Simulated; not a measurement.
An input:

```yaml
crystal:
  lattice:
    - [0.0, 2.5673885266, 2.5673885266]
    - [2.5673885266, 0.0, 2.5673885266]
    - [2.5673885266, 2.5673885266, 0.0]
  atoms:
    - { symbol: Th, position: [0.0, 0.0, 0.0] }
hamiltonian:
  xc: r2scan
  pseudopotentials:
    kind: paw
    paw:
      Th: "pseudopotentials/Th.paw"
basis:
  ecutwfc: 500
  fft_grid_basis: typed
kpoints:
  mp_grid: { grid: [17, 17, 17], shift: [0, 0, 0] }
magnetization:
  spin_polarized: false
scf:
  occupations: { method: fermi_dirac, width: 0.1 }
```

Output

```
Engine: dft, x86_64-unknown-linux-gnu
Pseudopotentials: kind: paw
Pseudopotential: Th, paw, valence charge 12, recommended cutoff 500 eV (meta_gga) 
Functional definition: r2SCAN
  parameter k0 = 0.174
  parameter k1 = 0.065
  parameter a1 = 4.9479
  exchange = r2scan_x(k0 = k0, k1 = k1, a1 = a1)
  correlation = r2scan_c
Crystal: 1 atoms, lattice volume = 33.846 Å³
Basis set: ecut = 500 eV, 869 PW (Γ), exchange–correlation on 108×108×108 points (64 copies of the dense FFT grid, shifted against one another)
Bands: 10, of which v1, the nominal top of the filled ones, is band 6 counted from 1 (5 counted from 0)
Symmetry: 48 space group operations
Space group: Fm-3m (ITA 225), of the structure as read, at distance tolerance 3.2e-5 Å
k-points: 165 of 4913
Non-local potential: Th, projectors of the file, l = 0: 3, l = 1: 2, l = 2: 2, l = 3: 3
PAW form: soft (Blöchl's): semilocal exchange-correlation on the pseudo side does not see the compensation charge
PAW frozen core: Th, regenerated for the run's functional (the file was generated under x = pbe(κ = 0.804, μ = 0.2195149727645171), c = pbe(β = 0.06672455060314922))
PAW one-centre angular grid: Th, 974 points (default); XC on 160 Gauss nodes
Initial density: superposition of atomic densities (neutral atoms: chi_scale 0, normalization atom), corrected by the library's trained network
Initial wavefunctions: pseudopotential atomic-orbital guess
Functional: x = r2scan, c = r2scan; τ floored in thin density (d = 2e-4 eV/Å³)
SCF iter   1: F=—  HF=-13244.511113 eV  |F-HF|=—  |Δ(HF+E_count)|=         —  Δρ=6.90e-3  dr2=1.86e-2  dr2_τ=3.18e-3  ethr=1.77e-3  ⟨swp⟩=4.2  Hψ=8463  notcnv=0
SCF iter   2: F=—  HF=-13244.559307 eV  |F-HF|=—  |Δ(HF+E_count)|=   4.82e-2  Δρ=4.00e-3  dr2=4.98e-3  dr2_τ=1.86e-4  ethr=1.55e-4  ⟨swp⟩=2.1  Hψ=4463  notcnv=0
SCF iter   3: F=—  HF=-13244.561445 eV  |F-HF|=—  |Δ(HF+E_count)|=   2.14e-3  Δρ=5.86e-4  dr2=7.60e-5  dr2_τ=1.19e-5  ethr=4.15e-5  ⟨swp⟩=2.2  Hψ=3153  notcnv=0
SCF iter   4: F=—  HF=-13244.561569 eV  |F-HF|=—  |Δ(HF+E_count)|=   1.23e-4  Δρ=1.02e-4  dr2=2.49e-6  dr2_τ=1.86e-7  ethr=6.33e-7  ⟨swp⟩=2.0  Hψ=2707  notcnv=0
SCF iter   5: F=—  HF=-13244.561570 eV  |F-HF|=—  |Δ(HF+E_count)|=   1.56e-6  Δρ=2.48e-5  dr2=1.29e-7  dr2_τ=4.42e-9  ethr=2.07e-8  ⟨swp⟩=2.0  Hψ=2519  notcnv=0
SCF iter   6: F=-13244.561571 eV  HF=-13244.561571 eV  |F-HF|=1.00e-8  |Δ(HF+E_count)|=   3.55e-7  Δρ=5.24e-6  dr2=6.01e-9  dr2_τ=1.22e-9  ethr=8.33e-10  ⟨swp⟩=2.9  Hψ=3907  notcnv=0
SCF 1 converged in 6 iterations: F = -13244.561571 eV  dr2 = 6.01e-9
SCF converged after 6 iterations
Free energy (F): -13244.561571 eV
Harris-Foulkes:  -13244.561571 eV  (|F-HF|=1.00e-8)
Internal energy: -13244.516485 eV  (E = F + TS)
E sigma→0 (E₀):  -13244.539028 eV
Entropy (-TS):   -0.045086 eV (-45.086 meV/atom)
Fermi energy:    14.925195 eV
--- Per-component energies (eV) ---
  E_band       = -16.481927
  E_kinetic    = 223.458447
  E_local      = -334.277458  (includes V_loc(G=0)·N_el)
  E_nonlocal   = 156.209773
  E_hartree    = 82.408265
  E_xc         = -371.596080
  E_vxc        = -194.364371  (∫ρ·V_xc dr)
  E_paw        = -12075.127335  (= ΣΔE_a)
  E_vpaw       = -42.402729  (= ΣTr[D̂ρ^β])
  E_aug_tail   = -0.000000  (compensation charges beyond the density's cutoff)
  E_vtau       = 10.078422  (kinetic-family band-sum trace: ∫τ·v_τ [+ j·A + Jᵃ·Aᵃ] dr)
  E_ewald      = -925.739894
  E_core_change = 0.147799  (= ΣΔE_core)
  E_smearing   = -0.045086  (= −TS)
  E_closure    = 0.000000  (closes the sum)
  Σ components = -13244.561571   (vs F -13244.561571, Δ=0.00e0)
```

Timing: the run behind this took 1 s (wall time) on 4 threads (processor not recorded). The program was a development build.
